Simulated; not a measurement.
**MoH8N2O4 — ¹⁷O NMR of the central transition**

Cell: a Materials Project structure (computed, not necessarily an observed phase), taken as it stands.

Space group C2/m (No. 12); a = 12.1056, b = 7.2047, c = 7.9587 Å, β = 116.41°.

```
site  Wyckoff  site symmetry       x       y       z
  H1       4i              m  0.5312  0.0000  0.1828
  H3       4i              m  0.3317  0.0000  0.1045
  H5       8j              1  0.3868  0.1136  0.6172
  H9       4i              m  0.8678  0.0000  0.9153
 H11       8j              1  0.2029  0.1165  0.2936
 H15       4i              m  0.0657  0.0000  0.2329
  Mo       4i              m  0.7917  0.0000  0.2487
 N19       4i              m  0.6128  0.0000  0.3042
 N21       4i              m  0.8496  0.0000  0.7723
 O23       4i              m  0.8967  0.0000  0.1444
 O25       8j              1  0.6720  0.7053  0.6135
 O29       4i              m  0.6456  0.0000  0.9985
```

One atom of each set is listed; the run and its k-mesh use a cell of 30 atoms with edges of 7.04, 7.04, 7.96 Å.

Level of theory: DFT, r2SCAN, plane waves and PAW, scalar-relativistic, 500 eV cutoff, Γ-centred 4×4×3 k-points, Fermi–Dirac smearing 0.02 eV.

¹⁷O has I = 5/2 and Q = -25.58 mb (Pyykkö 2018); at 14.1 T its Larmor frequency is ν₀ = 81.4 MHz. Only the quadrupole interaction is simulated: positions count from each site's isotropic chemical shift, and shift anisotropy, dipolar and J coupling are left out, though they dominate static lines narrower than about 10 kHz.

(1) Give C_Q, η, the quadrupolar product P_Q = |C_Q|(1 + η²/3)^½, the second-order isotropic shift and the breadth of the pattern (static powder) for each O site.

Answers

(1) 

```tsv
site	first shell	C_Q (MHz)	η	P_Q (MHz)	δ_QIS (ppm)	breadth (kHz)
O23	1 Mo at 1.80 Å; also 3 H at 1.70–2.59 Å	-1.80	0.97	2.07	-3.88	2.37
O25	1 Mo at 1.78 Å; also 3 H at 1.87–2.67 Å	1.34	0.79	1.47	-1.95	1.18
O29	1 H at 0.97 Å, 1 Mo at 1.99 Å; also 1 H at 1.98 Å	-7.19	0.46	7.43	-50.0	28.0
```

δ_QIS = −(ν_Q²/30ν₀²)[I(I+1) − 3/4](1 + η²/3) × 10⁶ ppm with ν_Q = 3|C_Q|/[2I(2I−1)]; it falls as 1/B₀² in ppm, and the breadth as 1/B₀ in kHz.

At this cell the principal stresses reach 6 GPa in size with r2SCAN, which can matter for small gradients. The largest force is 1.4 eV/Å, so the atoms aren't at the calculated equilibrium and relaxing them would move these values. Without spin–orbit coupling (the program notes it for Mo) the gradients can shift by some per cent, and by up to a factor of two, as the program warns.

The run took 78 s of wall time (78 s of CPU time) and 1.5 GiB at its peak, on 1 thread of Intel Xeon Platinum 8375C CPU @ 2.90GHz (Ice Lake) (x86_64; 48 cores open to the job, memory cap 2.5 GiB, no GPU), a shared host with a load of 0.5 a core.
